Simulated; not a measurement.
BaPbO3:

```
Pb Ba O
1.0
     4.36222    0.00000    0.00000
     0.00000    4.36222    0.00000
     0.00000    0.00000    4.36222
Pb Ba O
1 1 3
Cartesian
  0.0000 0.0000 0.0000
  2.1811 2.1811 2.1811
  2.1811 0.0000 0.0000
  0.0000 0.0000 2.1811
  0.0000 2.1811 0.0000
```

The cell comes from a database or a generator and needn't be the stable form of this composition.

```yaml
Program: an electronic-structure code
Task: relaxation of cell and atoms
Functional: PBEsol
Potentials_or_basis: built-in PAW
Cutoff: "420 eV (not typed: the program's choice for these potentials)"
k_mesh: 6 × 6 × 6
Occupations: fermi-dirac, width 0.05 eV
Spin: no spin polarisation
```

At the start: volume 16.60 Å³/atom.

Q: Where does the relaxation end?

A: It ends after 7 steps and the volume is 15.70 Å³/atom (-5.4 %); space group Pm-3m (No. 221, to 0.05 Å).

Step by step:
```csv
step,energy change (eV),largest force (eV/Å),volume (Å³)
1,0.0000,0.0000,83.01
2,-0.0883,0.0000,77.35
3,-0.0915,0.0000,78.82
4,-0.0922,0.0000,78.66
5,-0.0820,0.0000,78.66
6,-0.0827,0.0000,78.49
7,-0.0819,0.0000,78.49
```

Final structure:
```
CELL_PARAMETERS angstrom
4.28159 0.00000 0.00000
0.00000 4.28159 0.00000
0.00000 0.00000 4.28159
ATOMIC_POSITIONS crystal
Pb 0.00000 0.00000 0.00000
Ba 0.50000 0.50000 0.50000
O 0.50000 0.00000 0.00000
O 0.00000 0.00000 0.50000
O 0.00000 0.50000 0.00000
```

Caveat: the plane-wave basis is chosen anew once the cell has moved, so the energies of steps on either side of that aren't comparable; the pressure holds a Pulay correction of +0.5 GPa for the finite cutoff; the PAW data sets come from PBE, with cores solved anew for the run's functional, which leaves a small shift of forces and pressure.

The PBEsol cell relaxation behind this (5 atoms in its input) took 4.2 s of wall time on 2 threads of AMD EPYC 9R45 (Zen 5), with a peak memory of 0.46 GiB. Command: `dft run input.yaml --threads 2 --pin off --max-ram 5632MiB --backend cpu --events-out ev --progress --plain --runs-dir out`. The host was shared, so the time is rough. The program was a development build.
